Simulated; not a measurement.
Crystal: AlIr.

```xyz
2
Lattice="2.9946 0.0000 0.0000 0.0000 2.9946 0.0000 0.0000 0.0000 2.9946" Properties=species:S:1:pos:R:3 pbc="T T T"
Ir    1.4973    1.4973    1.4973
Al    0.0000    0.0000    0.0000
```

The cell comes from a database or a generator and needn't be the stable form of this composition.

Base run:

```yaml
Program: an electronic-structure code
Functional: HSE06
Potentials_or_basis: built-in PAW
Cutoff: "420 eV (not typed: the program's choice for these potentials)"
k_mesh: 5 × 5 × 5
Occupations: fermi-dirac, width 0.05 eV
Spin: no spin polarisation
```

Its results: band gap on the k mesh 1.54 eV, indirect (least direct gap 2.93 eV); pressure -3.5 GPa.

**Question.** The run is repeated on the same cell with these changes: functional from HSE06 to PBE0. What comes out?

**Answer.** Band gap on the k mesh 2.18 eV, indirect (least direct gap 3.70 eV); pressure -3.4 GPa.

Caveats: odd divisions of the mesh miss points on the zone boundary, where band edges often lie, so the gap on the mesh can be too wide; spin-orbit coupling is left out, which moves the levels of the heavy elements; the PAW data sets come from PBE, with cores solved anew for the run's functional, which leaves a small shift of forces and pressure; the density of states is complete only up to the lowest level of the last band computed; the thresholds are loose for stress.

A k mesh can miss the band edges.

Of two timed runs behind this (inputs of 2 atoms), the shorter took 3.7 s of wall time and the longer 3.8 s, on 2 threads of AMD EPYC 9R45 (Zen 5). Launch command: `dft run input.yaml --threads 2 --pin off --max-ram 5632MiB --backend cpu --events-out ev --progress --plain --runs-dir out`. The hosts were shared, and the program was a development build.
